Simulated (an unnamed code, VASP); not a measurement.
**One calculation of GaAs, two programs**

File INCAR:

```
SYSTEM = GaAs
  ALGO = Normal
  EDIFF = 1E-7
  ENCUT = 520
  GGA = PE
  ISIF = 2
  ISMEAR = 0
  LASPH = .TRUE.
  LCHARG = .FALSE.
  LREAL = .FALSE.
  LWAVE = .FALSE.
  NELM = 100
  PREC = Accurate
  SIGMA = 0.026000000000000002
```

Contents of KPOINTS:

```
k-points
0
G
  8 8 4
  0 0 0
```

POSCAR

```
GaAs
1.0
    3.9935904432      0.0000000000      0.0000000000
   -1.9967952216      3.4585507761      0.0000000000
    0.0000000000      0.0000000000      6.5861091900
As Ga
2 2
Direct
    0.6666666667      0.3333333333      0.8740159000
    0.3333333333      0.6666666667      0.3740159000
    0.6666666667      0.3333333333      0.4999841000
    0.3333333333      0.6666666667      0.9999841000
```

input.yaml

```yaml
crystal:
  lattice:
    - [3.9935904432, 0.0, 0.0]
    - [-1.9967952216, 3.4585507761, 0.0]
    - [0.0, 0.0, 6.58610919]
  atoms:
    - { symbol: As, position: [0.6666666667, 0.3333333333, 0.8740159] }
    - { symbol: As, position: [0.3333333333, 0.6666666667, 0.3740159] }
    - { symbol: Ga, position: [0.6666666667, 0.3333333333, 0.4999841] }
    - { symbol: Ga, position: [0.3333333333, 0.6666666667, 0.9999841] }
hamiltonian:
  xc: pbe
  pseudopotentials: { kind: paw }
kpoints:
  mp_grid: { grid: [8, 8, 4] }
scf:
  occupations: { method: gaussian, width: 0.026 }
output:
  forces: true
  stress: true
  eigenvalues: true
```

Measurements of this composition are mostly on another form, of space group No. 216.

Alike in both runs: task single point; functional PBE; k mesh 8 × 8 × 4; occupations gaussian, width 0.026 eV; no spin polarisation.

|  | VASP | unnamed code |
| --- | --- | --- |
| version | VASP 6.6.1 | unnamed code |
| potentials or method | VASP PAW PBE potentials, release 64 (As, Ga_d) | unnamed-code PAW |
| plane-wave cutoff (eV) | 520 | 420 |
| valence electrons in the cell | 36 | 56 |

|  | VASP | unnamed code | unnamed code less VASP |
| --- | --- | --- | --- |
| gap on the k mesh at the Fermi level (eV) | 0.47 | 0.47 | -0.004 |
| least direct gap on the mesh (eV) | 0.47 | 0.47 | -0.004 |
| pressure (GPa) | 2.9 | 2.7 | -0.19 |
| largest component of the traceless stress (GPa) | 0.07 | 0.08 | +0.005 |
| rms of the force components (eV/Å) | 0.008 | 0.008 | -0.0004 |

Atom by atom the forces differ by 0.000 eV/Å (rms over components). The functional is the same, so the differences come from potentials, cutoffs and numerics. The two sets of potentials don't hold the same shells in valence.

A k mesh can miss the band edges. As with any semilocal functional, this PBE gap is likely too small.

Cost of the runs:

- unnamed code: 6.7 s of wall time on 2 threads of an Intel Xeon at 2.5 GHz (Skylake/Cascade Lake), started by `dft run input.yaml --threads 2 --pin off --max-ram 5632MiB --backend cpu --events-out ev --progress --plain --runs-dir out`.

Each run was timed once on a host shared with other jobs, which can slow it. A run may also have computed things that aren't shown. The unnamed code was a development build.
